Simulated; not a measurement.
# CuO (Tenorite) (C2/c): a series of runs

The runs below take CuO (Tenorite) through density of states, electric field gradients, with PBE.

Program: an electronic-structure code. These are calculated values, not measurements. Logs are shortened: lines on timing, memory, paths and dates and some standing lists are left out, and cuts for length are marked.

## Step 1: Starting point

The structure is monoclinic, space group C2/c (No. 15). Conventional cell: a = 4.684 Å, b = 3.423 Å, c = 5.129 Å, α = 90.00°, β = 99.54°, γ = 90.00°. Around Cu (site symmetry -1) lie 4 O at 1.95 to 1.96 Å. O (site symmetry 2) has 4 Cu at 1.95 to 1.96 Å as nearest neighbours.

## Step 2: Density of states, PBE

input.yaml

```yaml
crystal:
  lattice:
    - [2.34185, -1.7113, 0.0]
    - [2.34185, 1.7113, 0.0]
    - [-0.8500274268, 0.0, 5.0578693947]
  atoms:
    - { symbol: Cu, position: [0.5, 0.0, 0.5] }
    - { symbol: Cu, position: [0.0, 0.5, 0.0] }
    - { symbol: O, position: [0.4184, 0.5816, 0.75] }
    - { symbol: O, position: [0.5816, 0.4184, 0.25] }
kpoints:
  mp_grid: { grid: [10, 10, 5] }
scf:
  occupations: { method: fermi_dirac, width: 0.05 }
hamiltonian:
  xc: pbe
  pseudopotentials: { kind: all_electron, datasets: crystal }
output:
  forces: true
  stress: true
  eigenvalues: true
  dos: { projected: false, de: 0.2, e_range: [-20, 6] }
```

Potentials or basis: all-electron PAW datasets made for the crystal.

On the command line:

```
$ dft run input.yaml --threads 2 --pin off --max-ram 6144MiB --backend cpu --events-out ev --progress --plain --runs-dir out
```

The program printed:

```text
Warning: RAYON_NUM_THREADS=2 ignored (pool sized by the plan → 2); use --threads N
hamiltonian.pseudopotentials.datasets: crystal makes datasets for this crystal and solves the spheres of its atoms anew in each pass: cutoff 480.0 eV, the density's 1920.0 eV; for an error of 0.50 meV an atom under PBE, 2.0 meV for the cell; an energy difference from a run of another recipe may be off by several times the error for the cell, under r2SCAN by more, where some 0.1 meV an atom stays at smaller errors; O in spheres of 0.894 Å, 6 of its electrons in bands; Cu in spheres of 1.053 Å, 11 of its electrons in bands, 8 on its site; only band paths and densities of states list, in semicore columns, the levels of the semicore shells that are solved separately: 3s of Cu, 3p of Cu
Engine: dft, aarch64-unknown-linux-gnu
Pseudopotentials: kind: all_electron
Pseudopotential: Cu, paw, valence charge 19, recommended cutoff 480 eV (normal), crystal/all_electron/pbe/scalar/gaussian/Cu, Koelling and Harmon's equation, gaussian nucleus
Pseudopotential: O, paw, valence charge 6, recommended cutoff 480 eV (normal), crystal/all_electron/pbe/scalar/gaussian/O, Koelling and Harmon's equation, gaussian nucleus
Functional definition: PBE
  parameter kappa = 0.804
  parameter beta = 0.06672455060314922
  exchange = pbe_x(kappa = kappa, mu = beta*pi^2/3)
  correlation = pbe_c(beta = beta)
Crystal: 4 atoms, lattice volume = 40.540 Å³
Basis set: ecut = 480 eV, 951 PW (Γ), exchange–correlation on 48×48×80 points (8 copies of the dense FFT grid, shifted against one another)
Bands: 21, of which v1, the nominal top of the filled ones, is band 17 counted from 1 (16 counted from 0)
Symmetry: 4 space group operations
Space group: C2/c (ITA 15), of the structure as read, at distance tolerance 3.4e-5 Å
k-points: 141 of 500
Non-local potential: Cu, projectors of the file, l = 0: 1, l = 1: 1, l = 2: 2
Non-local potential: O, projectors of the file, l = 0: 1, l = 1: 2
PAW form: soft (Blöchl's): semilocal exchange-correlation on the pseudo side does not see the compensation charge
PAW one-centre angular grid: Cu, 590 points (default); XC on its mesh's 1837 points in the sphere
PAW one-centre angular grid: O, 110 points (default); XC on its mesh's 1907 points in the sphere
Initial density: superposition of atomic densities (neutral atoms: chi_scale 0, normalization atom)
Initial wavefunctions: pseudopotential atomic-orbital guess
Functional: x = pbe(κ = 0.804, μ = 0.2195149727645171), c = pbe(β = 0.06672455060314922)
iter 1 solved again at ethr=8.35e-2 eV; its pass at ethr=1.00e-1 eV (dr2=2.84e1 eV) is discarded
SCF iter   1: F=—  HF=-94168.472830 eV  |F-HF|=—  |Δ(HF+E_count)|=         —  Δρ=2.79e-1  dr2=2.89e1  ethr=8.35e-2  ⟨swp⟩=2.0  Hψ=14646  notcnv=0
preconditioner: auto → Kerker (q_TF=auto, 2.649 Å⁻¹)  [metal: Δε(μ)=0.001 eV  Ē_g=9.995 eV  σ=0.050 eV  W_gap=0.00  n_scr=12 (ndim 8)  ℏωp=34.0 eV  f_vac=0.000  D(μ)=4.29/eV (n_scr^D=48)]
SCF iter   2: F=—  HF=-94164.282110 eV  |F-HF|=—  |Δ(HF+E_count)|=    4.19e0  Δρ=1.28e-1  dr2=3.10e0  ethr=8.35e-2  ⟨swp⟩=3.1  Hψ=7716  notcnv=0  defer=5
SCF iter   3: F=—  HF=-94162.731184 eV  |F-HF|=—  |Δ(HF+E_count)|=    1.55e0  Δρ=4.88e-2  dr2=1.03e0  ethr=9.10e-3  ⟨swp⟩=3.0  Hψ=7641  notcnv=0  defer=2
iter 4 solved again at ethr=2.69e-4 eV; its pass at ethr=3.04e-3 eV (dr2=9.16e-2 eV) is discarded
SCF iter   4: F=—  HF=-94162.500649 eV  |F-HF|=—  |Δ(HF+E_count)|=   2.31e-1  Δρ=2.35e-2  dr2=8.96e-2  ethr=2.69e-4  ⟨swp⟩=2.3  Hψ=13396  notcnv=0  defer=37
SCF iter   5: F=—  HF=-94162.495781 eV  |F-HF|=—  |Δ(HF+E_count)|=   4.87e-3  Δρ=1.34e-2  dr2=3.46e-2  ethr=2.64e-4  ⟨swp⟩=2.2  Hψ=5944  notcnv=0  defer=13
SCF iter   6: F=—  HF=-94162.493311 eV  |F-HF|=—  |Δ(HF+E_count)|=   2.47e-3  Δρ=2.15e-3  dr2=1.31e-3  ethr=1.02e-4  ⟨swp⟩=2.2  Hψ=5947  notcnv=0  defer=23
SCF iter   7: F=—  HF=-94162.494804 eV  |F-HF|=—  |Δ(HF+E_count)|=   1.49e-3  Δρ=9.51e-4  dr2=3.06e-4  ethr=3.84e-6  ⟨swp⟩=3.1  Hψ=8072  notcnv=0  defer=12
SCF iter   8: F=—  HF=-94162.494802 eV  |F-HF|=—  |Δ(HF+E_count)|=   2.75e-6  Δρ=4.06e-4  dr2=5.02e-5  ethr=9.00e-7  ⟨swp⟩=2.0  Hψ=5486  notcnv=0  defer=6
SCF iter   9: F=—  HF=-94162.494801 eV  |F-HF|=—  |Δ(HF+E_count)|=   3.43e-7  Δρ=5.14e-5  dr2=1.01e-6  ethr=1.48e-7  ⟨swp⟩=3.0  Hψ=5863  notcnv=0  defer=3
SCF iter  10: F=—  HF=-94162.494802 eV  |F-HF|=—  |Δ(HF+E_count)|=   4.18e-7  Δρ=3.01e-5  dr2=3.78e-7  ethr=2.96e-9  ⟨swp⟩=3.0  Hψ=7239  notcnv=0  defer=2
SCF iter  11: F=-94162.494802 eV  HF=-94162.494802 eV  |F-HF|=2.04e-10  |Δ(HF+E_count)|=   1.43e-8  Δρ=3.19e-6  dr2=3.54e-9  ethr=1.11e-9  ⟨swp⟩=2.3  Hψ=5514  notcnv=0  defer=2
SCF 1 converged in 11 iterations: F = -94162.494803 eV  dr2 = 3.54e-9
  Residual-converged pass: ⟨swp⟩=3.5  Hψ=7897  notcnv=0  max |occ|·‖R‖ = 6.6e-6 eV (tolerance 6.7e-6 eV)  dr2=4.05e-9  dr2_onsite=1.18e-9  max |Δocc| = 6.6e-10
SCF converged after 11 iterations
Free energy (F): -94162.494803 eV
Harris-Foulkes:  -94162.494803 eV  (|F-HF|=2.04e-10)
Internal energy: -94162.475517 eV  (E = F + TS)
E sigma→0 (E₀):  -94162.485160 eV
Entropy (-TS):   -0.019285 eV (-4.821 meV/atom)
Past the cutoff: the bands carry plane waves up to 1.75 times it, of which those up to 1.5 times it add -0.000187 eV an atom, each by itself; the spheres take 0.000156 eV an atom off the energy for waves past 1.75 times it
By the cutoff:   a pressure is off by up to 0.007 GPa (1.2 times the spheres' own share and the shells' term, over an atom's volume, and 0.004 GPa: a bound that held against runs at twice the plane waves)
Past the cutoffs: a stress includes 0.0038 GPa for waves and charges beyond them, in addition to the slope of what the spheres take
In the spheres:  the bands' charges fall short by 1.6e-6 e at most (sound up to 1e-3), those of shells solved beside the bands by 1.5e-7 e (sound up to 5e-4)
Fermi energy:    12.204437 eV
--- Per-component energies (eV) ---
  E_band       = 237.574121
  E_kinetic    = 658.261845
  E_local      = -7503.718598  (includes V_loc(G=0)·N_el)
  E_nonlocal   = 348.161270
  E_hartree    = 3632.538365
  E_xc         = -259.235283
  E_vxc        = -314.714434  (∫ρ·V_xc dr)
  E_paw        = -97256.521098  (= ΣΔE_a)
  E_vpaw       = -13197.857932  (= ΣTr[D̂ρ^β])
  E_ewald      = -6764.327933
  E_smearing   = -0.019285  (= −TS)
  E_closure    = 12982.365914  (closes the sum)
  Σ components = -94162.494803   (vs F -94162.494803, Δ=0.00e0)
  The terms above E_closure are by the made datasets' own strengths, without shells solved beside the bands.
--- Forces (eV/Å), atoms counted from 1 ---
  atom   1  Cu     0.00000000     0.00000000     0.00000000
  atom   2  Cu     0.00000000     0.00000000     0.00000000
  atom   3  O      0.00000000    -0.25902307    -0.00000000
  atom   4  O     -0.00000000     0.25902307     0.00000000
  max |Σ_I F_I| component: 0.00e0 eV/Å
--- Stress (GPa, compression-positive) ---
        5.454769      -0.000000      -1.190416
       -0.000000       6.885311       0.000000
       -1.190416       0.000000       4.756851
  P = ⅓ Tr σ = 5.6990 GPa (56.990 kbar)
  It holds what live shells' own plane waves past their cutoff add
--- Band table (eV; the first three rows and the last of 141) ---
  k-point 0: bands = ["-7.7842", "-6.4511", "3.9867", "6.6054", "7.0024", "8.8710", "9.0491", "9.0558", "9.1070", "9.2125", "9.4845", "9.5702", "9.8018", "9.9705", "10.0280", "10.5355", "12.4065", "13.1449", "13.8807"]
  k-point 1: bands = ["-7.6766", "-6.6042", "4.3668", "6.6869", "7.0329", "8.2622", "8.5242", "8.5840", "9.2256", "9.4080", "9.6697", "9.6920", "9.8998", "10.0937", "10.2734", "10.4289", "12.3757", "12.9894", "14.4147"]
  k-point 2: bands = ["-7.3791", "-6.9731", "5.3933", "6.7835", "6.8934", "7.0833", "8.1472", "8.2064", "9.3813", "9.4731", "9.7484", "9.8252", "9.8730", "10.0979", "10.5431", "10.6555", "12.3480", "12.6196", "15.5202"]
  k-point 140: bands = ["-6.3846", "-6.2755", "5.3146", "5.8256", "6.5157", "6.6044", "6.9801", "7.3676", "9.3367", "9.6282", "9.9388", "9.9596", "10.4474", "10.4564", "10.8409", "10.9395", "11.5168", "12.1656", "16.7986"]
```

Wall time 23 s (2 threads of Arm Neoverse V2, shared host); peak memory 1.1 GiB.

Results:

| Item | Value |
| --- | --- |
| Free energy | -94162.4948 eV |
| Pressure | 5.7 GPa |
| Largest force | 0.259 eV/Å |
| Band gap on the k mesh | none (metal or under the smearing width) |

Forces on the atoms (eV/Å):
```
Cu   0.000  0.000  0.000
Cu   0.000  0.000  0.000
O    0.000 -0.259  0.000
O    0.000  0.259  0.000
```

Stress tensor (GPa, compression positive):
```
 5.45  0.00 -1.19
 0.00  6.89  0.00
-1.19  0.00  4.76
```

States per cell in windows of 1 eV (zero at the Fermi level; states under -8 eV left out):
```
from (eV)  total
     -8.0   1.09
     -7.0   2.66
     -6.0   4.54
     -5.0   2.82
     -4.0   1.10
     -3.0   9.93
     -2.0   5.91
     -1.0   1.92
      0.0   2.01
      1.0   0.01
      2.0   0.09
      3.0   0.28
      4.0   0.88
      5.0   1.42
```

Caveat: the program warned that the printed levels may be off, so bands, gaps and densities of states are rough; the run has no spin polarisation; semilocal functionals often make such compounds metallic where correlation or magnetic order opens a gap, which also shifts bond lengths; the density of states is complete only up to the lowest level of the last band computed.

## Step 3: Electric field gradients, PBE

Changes to input.yaml since step 2:

```diff
@@ -21,2 +21,2 @@
   eigenvalues: true
-  dos: { projected: false, de: 0.2, e_range: [-20, 6] }
+  efg: {}
```

Potentials or basis: all-electron PAW datasets made for the crystal.

On the command line:

```
$ dft run input.yaml --threads 2 --pin off --max-ram 6144MiB --backend cpu --events-out ev --progress --plain --runs-dir out
```

The program printed:

```text
Warning: RAYON_NUM_THREADS=2 ignored (pool sized by the plan → 2); use --threads N
hamiltonian.pseudopotentials.datasets: crystal makes datasets for this crystal and solves the spheres of its atoms anew in each pass: cutoff 480.0 eV, the density's 1920.0 eV; for an error of 0.50 meV an atom under PBE, 2.0 meV for the cell; an energy difference from a run of another recipe may be off by several times the error for the cell, under r2SCAN by more, where some 0.1 meV an atom stays at smaller errors; O in spheres of 0.894 Å, 6 of its electrons in bands; Cu in spheres of 1.053 Å, 11 of its electrons in bands, 8 on its site; only band paths and densities of states list, in semicore columns, the levels of the semicore shells that are solved separately: 3s of Cu, 3p of Cu
[... 9 set-up lines as earlier in the session ...]
Crystal: 4 atoms, lattice volume = 40.540 Å³
Basis set: ecut = 480 eV, 951 PW (Γ), exchange–correlation on 48×48×80 points (8 copies of the dense FFT grid, shifted against one another)
Bands: 21, of which v1, the nominal top of the filled ones, is band 17 counted from 1 (16 counted from 0)
[... 1 set-up line as earlier in the session ...]
[... 52 lines left out ...]
  The terms above E_closure are by the made datasets' own strengths, without shells solved beside the bands.
--- Forces (eV/Å), atoms counted from 1 ---
  atom   1  Cu     0.00000000     0.00000000     0.00000000
  atom   2  Cu     0.00000000     0.00000000     0.00000000
  atom   3  O      0.00000000    -0.25902307    -0.00000000
  atom   4  O     -0.00000000     0.25902307     0.00000000
  max |Σ_I F_I| component: 0.00e0 eV/Å
--- Stress (GPa, compression-positive) ---
        5.454769      -0.000000      -1.190416
       -0.000000       6.885311       0.000000
       -1.190416       0.000000       4.756851
  P = ⅓ Tr σ = 5.6990 GPa (56.990 kbar)
  It holds what live shells' own plane waves past their cutoff add
--- PAW observables at the nuclei: V_zz in 10²¹ V/m², potentials from the cell's mean, atoms counted from 1 ---
  atom   1  Cu V_zz =    -2.485387   η = 0.0851   by run symmetry: allowed
            electrostatic potential = -3757.308991 V   contact ρ = 147623.329233 e/Å³
  atom   2  Cu V_zz =    -2.485387   η = 0.0851   by run symmetry: allowed
            electrostatic potential = -3757.308991 V   contact ρ = 147623.329233 e/Å³
  atom   3  O  V_zz =    +2.838003   η = 0.6875   by run symmetry: allowed
            electrostatic potential = -625.384904 V   contact ρ = 2160.263124 e/Å³
  atom   4  O  V_zz =    +2.838003   η = 0.6875   by run symmetry: allowed
            electrostatic potential = -625.384904 V   contact ρ = 2160.263124 e/Å³
--- Band table (eV; the first three rows and the last of 141) ---
  k-point 0: bands = ["-7.7842", "-6.4511", "3.9867", "6.6054", "7.0024", "8.8710", "9.0491", "9.0558", "9.1070", "9.2125", "9.4845", "9.5702", "9.8018", "9.9705", "10.0280", "10.5355", "12.4065", "13.1449", "13.8807"]
  k-point 1: bands = ["-7.6766", "-6.6042", "4.3668", "6.6869", "7.0329", "8.2622", "8.5242", "8.5840", "9.2256", "9.4080", "9.6697", "9.6920", "9.8998", "10.0937", "10.2734", "10.4289", "12.3757", "12.9894", "14.4147"]
  k-point 2: bands = ["-7.3791", "-6.9731", "5.3933", "6.7835", "6.8934", "7.0833", "8.1472", "8.2064", "9.3813", "9.4731", "9.7484", "9.8252", "9.8730", "10.0979", "10.5431", "10.6555", "12.3480", "12.6196", "15.5202"]
  k-point 140: bands = ["-6.3846", "-6.2755", "5.3146", "5.8256", "6.5157", "6.6044", "6.9801", "7.3676", "9.3367", "9.6282", "9.9388", "9.9596", "10.4474", "10.4564", "10.8409", "10.9395", "11.5168", "12.1656", "16.7986"]
```

It took 20 s on 2 threads of Arm Neoverse V2, shared host; peak memory 1.1 GiB.

What came out:

* Free energy: -94162.4948 eV
* Pressure: 5.7 GPa
* Largest force: 0.259 eV/Å
* Band gap on the k mesh: none (metal or under the smearing width)

Forces on the atoms (eV/Å):
```
Cu   0.000  0.000  0.000
Cu   0.000  0.000  0.000
O    0.000 -0.259  0.000
O    0.000  0.259  0.000
```

Stress tensor (GPa, compression positive):
```
 5.45  0.00 -1.19
 0.00  6.89  0.00
-1.19  0.00  4.76
```

Caveat: the run has no spin polarisation; semilocal functionals often make such compounds metallic where correlation or magnetic order opens a gap, which also shifts bond lengths. With open d or f shells a metallic result of PBE can be an artefact of self-interaction; +U or a hybrid may open a gap.

## Step 4: Density of states, PBE

Changes to input.yaml since step 3:

```diff
@@ -21,2 +21,4 @@
   eigenvalues: true
-  efg: {}
+  dos: { projected: false, de: 0.2, e_range: [-10, 6] }
+  elf: true
+  volumetric_format: npy
```

On the command line:

```
$ dft run input.yaml --threads 2 --pin off --max-ram 6144MiB --backend cpu --events-out ev --progress --plain --runs-dir out
```

Run time: 23 s. Hardware: 2 threads of Arm Neoverse V2, shared host; peak memory 1.1 GiB.

It converged, with:

| Quantity | Value |
| --- | --- |
| Free energy | -94162.4948 eV |
| Pressure | 5.7 GPa |
| Largest force | 0.259 eV/Å |
| Band gap on the k mesh | none (metal or under the smearing width) |

Forces in eV/Å, atoms in the order of the input:
```
Cu   0.000  0.000  0.000
Cu   0.000  0.000  0.000
O    0.000 -0.259  0.000
O    0.000  0.259  0.000
```

Stress tensor (GPa, compression positive):
```
 5.45  0.00 -1.19
 0.00  6.89  0.00
-1.19  0.00  4.76
```

Levels at points of the mesh, in eV from the Fermi level:
| k point | band 13 | band 14 | band 15 | band 16 | band 17 | band 18 | band 19 |
| --- | --- | --- | --- | --- | --- | --- | --- |
| (0.00, 0.00, 0.00) | -2.40 | -2.23 | -2.18 | -1.67 | 0.20 | 0.94 | 1.68 |
| (0.00, -0.50, 0.00) | -2.06 | -1.62 | -1.53 | -1.43 | 0.00 | 0.25 | 4.81 |
| (-0.50, -0.50, 0.00) | -2.16 | -2.14 | -1.66 | -1.24 | -0.67 | 1.07 | 3.29 |

States per cell in windows of 0.5 eV (zero at the Fermi level; states under -8 eV left out):
```
from (eV)  total
     -8.0   0.15
     -7.5   0.95
     -7.0   1.27
     -6.5   1.39
     -6.0   2.20
     -5.5   2.34
     -5.0   1.36
     -4.5   1.46
     -4.0   0.82
     -3.5   0.28
     -3.0   3.44
     -2.5   6.49
     -2.0   4.77
     -1.5   1.14
     -1.0   0.86
     -0.5   1.06
      0.0   1.38
      0.5   0.63
      1.0   0.01
      1.5   0.00
      2.0   0.03
      2.5   0.06
      3.0   0.10
      3.5   0.18
      4.0   0.30
      4.5   0.58
      5.0   0.76
      5.5   0.66
```

Caveat: the program warned that the printed levels may be off, so bands, gaps and densities of states are rough; the run has no spin polarisation; semilocal functionals often make such compounds metallic where correlation or magnetic order opens a gap, which also shifts bond lengths; the density of states is complete only up to the lowest level of the last band computed. With open d or f shells a metallic result of PBE can be an artefact of self-interaction; +U or a hybrid may open a gap.
